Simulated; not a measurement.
**ZnSe: moving Zn off its site**

ZnSe, F-43m, a = 5.668 Å (as given, not relaxed at this level: -0.1 GPa). The program: r2SCAN, PAW, 500 eV, Γ-centred 6×6×6 mesh on 8 atoms, Gaussian smearing 0.05 eV; no spin polarisation.

```
Zn Se
1.0
     5.66760    0.00000    0.00000
     0.00000   -5.66760    0.00000
     0.00000    0.00000   -5.66760
Zn Se
4 4
Direct
  0.00000 0.50000 0.50000
  0.50000 0.00000 0.50000
  0.50000 0.50000 0.00000
  0.00000 0.00000 0.00000
  0.75000 0.75000 0.75000
  0.25000 0.25000 0.75000
  0.25000 0.75000 0.25000
  0.75000 0.25000 0.25000
```

Atom 1 (Zn) moves by x along the unit vector (-0.707, 0.707, 0.000), with its periodic images; all else is held. y is the free energy of the cell over the start, F the force along the path summed over the moved atoms. Symmetry makes y even in x.

| x (Å) | y (meV) | F (eV/Å) |
| --- | --- | --- |
| -0.600 | ? | ? |
| -0.360 | 434.8 | 2.62 |
| -0.120 | 44.6 | 0.75 |
| 0.000 | 0.0 | 0.00 |
| 0.180 | 101.6 | -1.16 |
| 0.240 | 183.9 | -1.60 |
| 0.300 | 293.9 | -2.08 |
| 0.420 | 610.2 | -3.23 |
| 0.480 | 824.4 | -3.92 |
| 0.540 | 1082.1 | -4.69 |

Fit y = c2 x² + c4 x⁴ to the energies of the other rows, give the force constant, and predict energy and force of the missing row.

Least squares on the rows shown. y = 3069.6 x² + 2201.9 x⁴. The force constant is 2 c2 = 6.14 eV/Å² (for all images moving together, not for a lone atom). The force −dy/dx at the missing row is 5.59 eV/Å (computed 5.54). At x = -0.600 the fit asked for gives 1390.4 meV. The run gave 1388.6 meV, so the fit is 1.8 meV too high, a small miss on the scale of the series.

Run times: 10 of the runs behind this (r2SCAN single point; inputs of 8 atoms) took 25 s to 3 min of wall time each (median 2.3 min), on 1 to 2 threads of Intel Xeon 6975P-C (Granite Rapids) or Intel Xeon at 2.5 GHz (Skylake/Cascade Lake). Launch command of the longest: `dft run input.yaml --threads 2 --pin off --max-ram 5120MiB --backend cpu --events-out ev --progress --plain --runs-dir out`. The hosts were shared with other jobs. The program was a development build.
